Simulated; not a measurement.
NbTe2:

```
CELL_PARAMETERS angstrom
3.72046 0.00000 0.00000
-1.86023 3.22202 0.00000
0.00000 0.00000 7.14827
ATOMIC_POSITIONS crystal
Te 0.33333 0.66667 0.25437
Te 0.66667 0.33333 0.74563
Nb 0.00000 0.00000 0.00000
```

Measurements of this composition are mostly on another form, of space group No. 12.

Program: an electronic-structure code. Alike in all runs: task band structure; potentials or basis built-in PAW; cell as given; k mesh 8 × 8 × 4; smearing fermi-dirac 0.05 eV.

Question: Order these runs on this cell by their pressure, lowest first.
A. level PBEsol; spin SOC, no magnetisation; cutoff (eV) 420
B. level LDA; spin off; cutoff (eV) 420
C. level r2SCAN; spin off; cutoff (eV) 500

Answer: B (-5.1 GPa), A (-3.4 GPa), C (-0.6 GPa).

Caveats: the PAW data sets come from PBE, with cores solved anew for the run's functional, which leaves a small shift of forces and pressure; this functional lacks dispersion, which binds the layers, so the pressure and a relaxed spacing across them are unreliable (some runs).

Wall-clock times with 3 atoms in the input: LDA band structure, 6.7 s; r2SCAN band structure, 8.2 s; PBEsol band structure with spin-orbit coupling, 40 s. They ran on 2 threads of AMD EPYC 7R13 (Zen 3). Each time covers all that its run computed. The hosts were shared, so the times are rough. The program was a development build.
